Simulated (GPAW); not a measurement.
Runs of GPAW 26.7.0 on BN. It takes space group F-43m (No. 216, cubic). The conventional cell has a = 3.626 Å, b = 3.626 Å, c = 3.626 Å, α = 90.00°, β = 90.00°, γ = 90.00°. N (site symmetry -43m) is surrounded by 4 B at 1.57 Å. Around B (site symmetry -43m) lie 4 N at 1.57 Å. The cell is a database's computed one.

| cell | target pressure | gap on the mesh (eV) | pressure (GPa) |
| --- | --- | --- | --- |
| relaxed to 30 GPa | 30 GPa | 4.45 | 29.9 |
| relaxed to 10 GPa | 10 GPa | (a) | 10.4 |
| relaxed to 5 GPa | 5 GPa | 4.39 | 5.2 |
| relaxed to 20 GPa | 20 GPa | (b) | 20.0 |
| relaxed to 2 GPa | 2 GPa | 4.38 | 2.1 |

Alike in all rows: task relaxation of cell and atoms; level PBEsol; potentials or basis PAW data sets generated in the run's folder for this functional, pw; no spin polarisation; k mesh 13 × 13 × 13; cutoff (eV) 800; smearing fermi-dirac 0.05 eV.

Problem. Fill in the values left out.

Solution. (a) 4.40; (b) 4.43.

Caveats: the real-space grid changes only in steps as the cell moves; an odd mesh through Γ misses points on the zone boundary, where band edges often lie.

Runs at the PBE level aren't shown here.

Run times: 5 timed runs behind this (PBEsol cell relaxation; inputs of 2 atoms) took 43 to 56 s of wall time each (median 44 s), on one thread of Arm Neoverse V1. The hosts were shared with other jobs, which can slow a run.
